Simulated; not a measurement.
Working through a test of the smearing width of TaSe2, space group P-3m1

With the program through its Python package.

Run as a notebook:

**Cell 1**
```python
import dft as az

system = (
    az.Lattice.of((3.509848, 0.0, 0.0), (-1.754924, 3.039617, 0.0), (0.0, 0.0, 6.599599))
    .atom("Ta", (0.0, 0.0, 0.0))
    .atom("Se", (2 / 3, 1 / 3, 0.753393))
    .atom("Se", (1 / 3, 2 / 3, 0.246607))
)
```

**Cell 2**
```python
calculation = system.calculation().functional("LDA").basis(550).kpoints(9, 9, 4, center="gamma").scf(tolerance=1e-10)
```

**Cell 3**
```python
rows = []
for value in [0.25, 0.15, 0.1, 0.05, 0.025]:
    r = calculation.occupations("cold", width=value).run(threads=1, backend="cpu").report
    rows.append((value, r["free_energy_ev"] / len(r["lattice"]["sites"]), r["n_iterations"], r["n_kpoints"]))

print("  width (eV)   F/atom (eV)    iterations      k-points")
for row in rows:
    print(f"{str(row[0]):>12s}  {row[1]:12.5f}  {row[2]:12d}  {row[3]:12d}")
```
Output:
```text
  width (eV)   F/atom (eV)    iterations      k-points
        0.25   -6817.15551             8            43
        0.15   -6817.15457             9            43
         0.1   -6817.15434             9            43
        0.05   -6817.15396             9            43
       0.025   -6817.15381            10            43
```

**Cell 4**
```python
# differences from the last row
for row in rows[:-1]:
    shift = 1000 * (row[1] - rows[-1][1])
    print(f"{row[0]}: {shift:+.2f} meV/atom" + ("  (within 5 meV)" if abs(shift) < 5 else ""))
```
Output:
```text
0.25: -1.69 meV/atom  (within 5 meV)
0.15: -0.76 meV/atom  (within 5 meV)
0.1: -0.53 meV/atom  (within 5 meV)
0.05: -0.15 meV/atom  (within 5 meV)
```

Going from 0.025 to 0.25 eV changes F by -1.7 meV an atom. This scheme is built to cancel the term in the square of the width, so the shifts stay small and are partly the mesh's error.

What to keep in mind:
- The run is spin-unpolarised.
- The mesh is modest for a metal, so energies can be off by several to tens of meV an atom and pressures by half a GPa or more; differences at equal mesh fare better.
- The narrowest width needs the finest mesh, so the last row is no converged reference.
- Spin-orbit coupling, which matters for elements this heavy, is left out.
- The structure comes from a database of computed cells and needn't be a stable or known phase.
- Wall time of the script: 30 s on 1 thread of Arm Neoverse V1, with other jobs on the host, peak memory 0.45 GiB.
